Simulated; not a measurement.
## Calculated B-11 nuclear quadrupole resonance for Li6B4O9

Cell: a Materials Project structure (computed, not necessarily an observed phase), atoms as given.

Space group P-1 (No. 2); a = 6.7288, b = 7.1635, c = 8.5032 Å, α = 93.47°, β = 100.98°, γ = 98.61°.

```
site  Wyckoff  site symmetry       x       y       z
 Li1       2i              1  0.0644  0.0434  0.8730
 Li2       2i              1  0.0921  0.6645  0.2109
 Li3       2i              1  0.0614  0.1968  0.5207
 Li4       2i              1  0.2536  0.6802  0.9476
 Li5       2i              1  0.3744  0.4592  0.3570
 Li6       2i              1  0.3967  0.2916  0.7690
 B13       2i              1  0.2348  0.5831  0.5698
 B14       2i              1  0.2644  0.3620  0.0683
 B15       2i              1  0.2858  0.9029  0.7053
 B16       2i              1  0.3352  0.0392  0.1550
 O21       2i              1  0.1491  0.6503  0.4324
 O22       2i              1  0.1253  0.9890  0.6574
 O23       2i              1  0.1915  0.3093  0.9091
 O24       2i              1  0.3045  0.2272  0.1850
 O25       2i              1  0.1932  0.9114  0.0548
 O26       2i              1  0.2677  0.7051  0.7204
 O27       2i              1  0.3173  0.4183  0.5760
 O28       2i              1  0.3073  0.5461  0.1346
 O29       2i              1  0.5181  0.9848  0.2356
```

One atom of each set is listed.

The numbers come from a DFT calculation (PBE, plane waves and PAW, scalar-relativistic, 420 eV cutoff, Γ-centred 4×3×3 k-points, Fermi–Dirac smearing 0.02 eV).

B-11: I = 3/2, Q = 40.59 mb (year-2017 value). Static lattice, zero field.

**Question.** Predict the zero-field B-11 lines of each site.

**Answer.** For I = 3/2 there is one line, ν = (|C_Q|/2)(1 + η²/3)^½.

```
site  atoms  V_zz (10²¹ V/m²)  C_Q (MHz)     η  line frequencies (MHz)
 B13      2              2.35       2.31  0.75                    1.26
 B14      2              2.46       2.41  0.63                    1.28
 B15      2              2.60       2.55  0.54                    1.34
 B16      2              2.57       2.52  0.42                    1.30
```

**Question.** And for 10B (I = 3, Q = 84.59 mb) on B15?

**Answer.** C_Q scales with Q to 5.32 MHz, with lines at 0.00427, 0.0817, 0.115, 0.531, 0.567, 0.646, 0.649, 1.10, 1.21, 1.23, 1.23, 1.34, 1.35 MHz.

At B14, B15 and B16 V_zz stands upright on the plane through its three neighbours (within 2°) in each case.

Time and hardware: the run behind this (38 atoms in its input) took 1.9 min of wall time on one thread of Arm Neoverse V2. Launch command: `dft run input.yaml --threads 1 --pin off --max-ram 2560MiB --backend cpu --events-out ev --progress --plain --runs-dir out`. The host was shared, and the program was a development build.
